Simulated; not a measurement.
Method: DFT PBE, scalar-relativistic, plane waves, PAW. All cells share a 420 eV cutoff and Γ-centred k meshes spaced at most about 0.3 Å⁻¹ (2π included). No spin polarisation.

Each guess is relaxed in cell and atoms at zero pressure, on a coarse mesh first where it starts far from rest and then on a converged one. The steps can't lower the symmetry of the start, but it can rise. Energies are static (0 K, no zero-point motion).

Two unrelaxed guesses for AlGaAs2:

A.

```xyz
4
Lattice="3.8564 0.0000 0.0000 -1.9282 3.3397 0.0000 0.0000 0.0000 6.3598" Properties=species:S:1:pos:R:3 pbc="T T T"
Al    0.0000    2.2265    6.3597
Ga    1.9282    1.1132    3.1798
As    0.0000    2.2265    2.3787
As    1.9282    1.1132    5.5586
```

B.

```xyz
4
Lattice="3.8691 0.0000 0.0000 0.0000 3.8691 0.0000 0.0000 0.0000 5.4717" Properties=species:S:1:pos:R:3 pbc="T T T"
Al    1.9345    1.9345    2.7358
Ga    0.0000    0.0000    0.0000
As    1.9345    0.0000    1.3679
As    0.0000    1.9345    4.1038
```

Question: Which guess leads to the lower structure, and by how much?

Answer: B ends lower, by 7 meV/atom. A: P3m1 at 20.5 Å³/atom → P3m1 at 23.6 Å³/atom; B: P-4m2 at 20.5 Å³/atom → P-4m2 at 23.6 Å³/atom. Counting As atoms around Al and Ga (those within 1.25 times the shortest such distance or 1.15 times the sum of covalent radii), the end of A and the end of B both have Al 4, Ga 4. End of A. Conventional cell: a = 4.046 Å, c = 6.660 Å. Around Al lie 4 As at 2.48–2.49 Å; Ga has 4 As at 2.49 Å; around As on its first site lie 3 Al at 2.48 Å and 1 Ga at 2.49 Å; 1 more site not described. End of B. Conventional cell: a = 4.058 Å, c = 5.733 Å. Around Al lie 4 As at 2.48 Å; Ga is surrounded by 4 As at 2.49 Å; around As lie 2 Al at 2.48 Å and 2 Ga at 2.49 Å.

Shaken at random and relaxed again, the end of A came back. Shaken at random and relaxed again, the end of B came back. Neither end is the lowest form computed: that has Al and Ga ordered on zinc blende sites, space group R3m (No. 160), is reached from a Materials Project cell and lies 1 meV/atom below the better end. Some types were kept out of the candidates beforehand, so the set may lack a known form.
